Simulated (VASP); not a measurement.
# Find the fault: MgO, phonons at the zone centre

MgO, Fm-3m (no. 225), 2 atoms in the cell. r2SCAN, zone-centre phonons; PAW potentials Mg, O (PBE set).

VASP stops with «You have switched on METAGGA and linear-response routines. This combination is currently not supported. If you have selected LEPSILON=.TRUE., you can try using LCALCEPS=.TRUE. instead. In all other cases, VASP will stop. SOOO sorry».

The input:

INCAR:
```
SYSTEM = MgO
PREC = Accurate
ENCUT = 520
EDIFF = 1E-7
ISMEAR = 0
SIGMA = 0.02
LREAL = .FALSE.
LASPH = .TRUE.
ALGO = Normal
NELM = 120
LWAVE = .FALSE.
LCHARG = .FALSE.
METAGGA = R2SCAN
LMIXTAU = .TRUE.
IBRION = 8
NFREE = 2
POTIM = 0.015
NSW = 1
ISIF = 2
KPAR = 2
ADDGRID = .FALSE.
```

KPOINTS:
```
Automatic mesh
0
Gamma
  8 8 8
  0 0 0
```

POSCAR:
```
MgO
1.0
    0.0000000000      2.0965814181      2.0965814181
    2.0965814181      0.0000000000      2.0965814181
    2.0965814181      2.0965814181      0.0000000000
Mg O
1 1
Direct
    0.0000000000      0.0000000000      0.0000000000
    0.5000000000      0.5000000000      0.5000000000
```

Commands:
```
cat potpaw_PBE.64/Mg/POTCAR potpaw_PBE.64/O/POTCAR > POTCAR
mpirun -np 2 vasp_std > vasp.out
```

## Answer

Cause: perturbation theory with a meta-GGA.

Changes that mend it:
```
- IBRION = 8
+ IBRION = 6
```

Timing: 3 timed runs behind this (1 unconverged or failed) lasted 27 s to 55 min of wall time each, on 2 MPI ranks of Intel Xeon Platinum 8259CL (Skylake/Cascade Lake). Among them: r2SCAN relaxation, 55 min. The hosts were shared with other jobs.
